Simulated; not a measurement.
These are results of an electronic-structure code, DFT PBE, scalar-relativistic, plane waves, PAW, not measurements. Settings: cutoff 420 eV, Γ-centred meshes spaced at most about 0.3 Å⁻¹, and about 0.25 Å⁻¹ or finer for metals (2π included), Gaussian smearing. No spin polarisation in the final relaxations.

Temperature and zero-point effects are left out. Lower structures may exist.

Question: Which of these relaxed structures of ZrSiRu is the lowest in energy?
A.

```cif
data_structure
_symmetry_space_group_name_H-M 'I4mm'
_symmetry_Int_Tables_number 107
_cell_length_a 3.0450
_cell_length_b 3.0450
_cell_length_c 10.3198
_cell_angle_alpha 90.000
_cell_angle_beta 90.000
_cell_angle_gamma 90.000
_cell_volume 95.69
loop_
_atom_site_label
_atom_site_type_symbol
_atom_site_symmetry_multiplicity
_atom_site_Wyckoff_symbol
_atom_site_fract_x
_atom_site_fract_y
_atom_site_fract_z
_atom_site_occupancy
Zr1 Zr 2 a 0.50000 0.50000 0.19657 1
Si1 Si 2 a 0.00000 0.00000 0.00325 1
Ru1 Ru 2 a 0.00000 0.00000 0.38874 1
```

B.

```cif
data_structure
_symmetry_space_group_name_H-M 'P-62m'
_symmetry_Int_Tables_number 189
_cell_length_a 6.6988
_cell_length_b 6.6988
_cell_length_c 3.7148
_cell_angle_alpha 90.000
_cell_angle_beta 90.000
_cell_angle_gamma 120.000
_cell_volume 144.36
loop_
_atom_site_label
_atom_site_type_symbol
_atom_site_symmetry_multiplicity
_atom_site_Wyckoff_symbol
_atom_site_fract_x
_atom_site_fract_y
_atom_site_fract_z
_atom_site_occupancy
Zr1 Zr 3 g 0.58538 0.00000 0.50000 1
Si1 Si 1 b 0.00000 0.00000 0.50000 1
Si2 Si 2 c 0.33333 0.66667 0.00000 1
Ru1 Ru 3 f 0.24446 0.00000 0.00000 1
```

Answer: B. It has space group P-62m (No. 189); the next, A, with space group I4mm (No. 107), lies 0.31 eV/atom higher. Counting Si atoms around Ru and Zr (those within 1.25 times the shortest such distance or 1.15 times the sum of covalent radii), the lowest and the next both have Zr 5, Ru 4.

The P-62m cell at 16.0 Å³/atom was relaxed from a cell as deposited in COD. Cells relaxed within their symmetry can be saddle points. Some structure types and database cells were kept out of the candidates from the start, so a known form may be missing.

Of two of the runs behind this (PBE cell relaxation; inputs of 3 to 9 atoms), the shorter needed 3.2 min of wall time and the longer 8.8 min, on one thread of Arm Neoverse V1. Launch command: `dft run input.yaml --threads 1 --pin off --max-ram 2560MiB --backend cpu --events-out ev --progress --plain --runs-dir out`. The hosts were shared, and the program was a development build.
